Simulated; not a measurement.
## Li2PdH2: pressure against volume

Li2PdH2, I4/mmm, a = 3.014 Å, c = 10.082 Å. The structure is a Materials Project entry; whether it is the stable form wasn't checked. The program: PBE+D3(BJ), PAW, 420 eV, Γ-centred 16×16×16 mesh on 5 atoms, Gaussian smearing 0.10 eV; no spin polarisation. Shape and atoms are relaxed at each volume; pressure is positive in compression.

| V (Å³/atom) | P (GPa) |
| --- | --- |
| 8.060 | ? |
| 8.335 | 6.38 |
| 8.610 | 3.90 |
| 8.885 | 1.79 |
| 9.159 | -0.02 |
| 9.434 | -1.53 |
| 9.709 | -2.82 |
| 10.075 | -4.25 |

**Question.** Take V0 = 9.159 Å³/atom, count pressures from its P0 = -0.02 GPa, fit the third-order Birch–Murnaghan form to the other rows, and predict the missing pressure.

**Answer.** With the Eulerian strain f = ½[(V0/V)^(2/3) − 1] and y = (P − P0)/[3f(1 + 2f)^(5/2)], the form is the line y = B0 + 1.5 B0 (B0′ − 4) f. Rows (f, y): 0.03243, 56.2; 0.02103, 56.1; 0.01023, 56.1; -0.00976, 54.2; -0.01907, 53.9; -0.03078, 53.7. Means f = 0.0006800, y = 55.033; Σ(Δf)² = 0.003002, ΣΔfΔy = 0.1420; the slope is their ratio. y = 55.00 + 47.29 f GPa, so B0 = 55.0 GPa and B0′ = 4 + 2 × (47.29)/(3 × 55.00) = 4.57. At V = 8.060, f = 0.04448, y = 57.10 and P = 9.41 GPa. The run gave 9.31 GPa, so the fit is 0.10 GPa too high, a small miss on the scale of the series.

Cost: 8 runs of about 8.9 core-minutes in all, on Intel Xeon Platinum 8259CL (Skylake/Cascade Lake) (shared hosts).